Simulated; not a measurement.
Notes on ScAs

```
Sc As
1.0
     0.00000    2.73195    2.73195
     2.73195    0.00000    2.73195
     2.73195    2.73195    0.00000
Sc As
1 1
Direct
  0.00000 0.00000 0.00000
  0.50000 0.50000 0.50000
```

Level: r2SCAN, spin-orbit coupling; 500 eV; 8×8×8 Γ-centred mesh; fermi-dirac occupations (width 0.0146 eV); the program, fixed geometry.

The state carries no moments; the state need not be the lowest.

Q: Are the atoms at rest?

A: The forces vanish by the symmetry of the sites.

Q: Is the cell too large or too small?

A: The pressure is 0.5 GPa (compression positive), so with the atoms held at these fractions the cell would first expand.

Q: Is there a gap?

A: It is a metal, with about 0.26 states/eV a cell as the mean within 0.25 eV of the Fermi level, mostly As p (49 %) and Sc d (49 %).

Q: Give the Bader charges.

A: Bader charges in e: Sc +1.67, As -1.67. In the mean Sc gives up most and As takes most.

Origin: a database entry at a rescaled volume.

Run time: the run behind this (2 atoms in its input) took 29 s (wall time) on 2 threads (processor not recorded). The program was a development build.
